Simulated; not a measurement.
# LaCoSi: convergence with smearing width

Input of the first run (smearing width 0.3 eV); the others differ in this setting and in those tied to it:

Contents of input.yaml:

```yaml
crystal:
  lattice:
    - [4.06113066, 0.0, 0.0]
    - [0.0, 4.06113066, 0.0]
    - [0.0, 0.0, 7.30427839]
  atoms:
    - { symbol: La, position: [0.5, 0.0, 0.69518019] }
    - { symbol: La, position: [0.0, 0.5, 0.30481981] }
    - { symbol: Co, position: [0.5, 0.5, 0.0], spin: 2.0 }
    - { symbol: Co, position: [0.0, 0.0, 0.0], spin: 2.0 }
    - { symbol: Si, position: [0.5, 0.0, 0.15400196] }
    - { symbol: Si, position: [0.0, 0.5, 0.84599804] }
hamiltonian:
  xc: r2scan
  pseudopotentials: { kind: nc, accuracy: standard }
magnetization:
  spin_polarized: true
kpoints:
  mp_grid: { grid: [6, 6, 3] }
scf:
  occupations: { method: fermi_dirac, width: 0.3 }
output:
  forces: true
  stress: true
  eigenvalues: true
```

Potentials or basis: PseudoDojo standard (PBE files).

Run with:

```sh
$ dft run input.yaml --threads 2 --pin off --max-ram 5632MiB --backend cpu --events-out ev --progress --plain --runs-dir out
```

The cell comes from a database or a generator and needn't be the stable form of this composition.

Hardware: 2 threads of Arm Neoverse V2, with other jobs on the host.

**Question.** The values tried are 0.3 eV, 0.2 eV, 0.15 eV, 0.1 eV, 0.05 eV, 0.025 eV, 0.01 eV, 0.005 eV, loosest first. From which on does the energy stay within 1 meV/atom of the tightest run that finished?

**Answer.** From 0.1 eV on.

```csv
smearing width,"energy less the tightest run, at zero smearing (meV/atom)",pressure (GPa),largest force (eV/Å),absolute moment (μB),SCF cycles,CPU time (s),peak memory (GiB)
0.3 eV,17.61,0.89,0.226,1.20,18,270,2.1
0.2 eV,5.23,0.20,0.072,1.46,17,270,2.1
0.15 eV,1.48,-0.06,0.027,1.49,18,250,2.1
0.1 eV,-0.16,-0.23,0.012,1.51,17,230,2.1
0.05 eV,-0.20,-0.29,0.008,1.53,17,230,2.1
0.025 eV,-0.05,-0.31,0.015,1.56,16,260,2.1
0.01 eV,-0.04,-0.31,0.022,1.59,16,230,2.1
0.005 eV,0.00,-0.30,0.026,1.59,17,260,2.1
```

Against the tightest run, the pressure stays within 0.1 GPa from 0.1 eV on; the largest force stays within 0.005 eV/Å from 0.01 eV on; the absolute moment stays within 0.02 μB from 0.01 eV on. Narrower smearing needs a denser k mesh, so at a fixed mesh the narrowest width isn't the most accurate. The tightest run that finished is the yardstick and may itself not be fully converged.

Caveat, for the tightest run too: the meta-GGA runs on potentials made for a GGA; the magnetic or orbital state may not be the lowest; the potentials were made for another functional, which shifts forces and pressure. The run has no spin-orbit coupling, so splittings on La are missing.
